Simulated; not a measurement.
**CaPb₃: how the free axis answers a strain**

CaPb₃, Pm-3m, a = 4.862 Å. The structure is a COD entry; whether it is the stable form wasn't checked. The program: PBEsol, PAW, 420 eV, Γ-centred 12×12×12 mesh on 4 atoms, Gaussian smearing 0.10 eV; no spin polarisation. Series: uniaxial strain along c, with a, b and atoms relaxed; x is the strain in per cent. y is the change of a in per cent of 4.862 Å.

| x (%) | y (%) |
| --- | --- |
| -6.0 | ? |
| -4.0 | 1.49 |
| -2.0 | 0.71 |
| 0.0 | 0.00 |
| 2.0 | -0.65 |
| 4.0 | -1.26 |
| 6.0 | -1.87 |

Question: Fit y = c1 x + c2 x² to the other rows, say what c1 measures, and predict the missing y.

Answer: Least squares on the rows shown. y = −0.3455 x + 0.006102 x². So −c1 = 0.345 is Poisson's ratio for this pair of axes. At x = -6.0 the fit asked for gives 2.29 %. The run gave 2.36 %, so the fit is 0.07 % too low, 1.7 % of the span of the series, against an rms of 0.02 % on the fitted rows. The row lies outside the fitted range. With a term in x³ added, a fit to the same known rows predicts 2.38 %, so most of the miss is curvature that the known rows already hold.

Spin–orbit coupling is left out, which can shift energies with elements as heavy as these.

Wall time of the runs with 4 atoms in the input, where recorded: PBEsol single point, 14 s on one thread of Arm Neoverse V2; PBEsol cell relaxation (6 runs), 2.3 to 2.5 min each on one thread of Arm Neoverse V1. The times give a sense of scale, and aren't a controlled comparison. The hosts were shared, so the times are rough. The program was a development build.
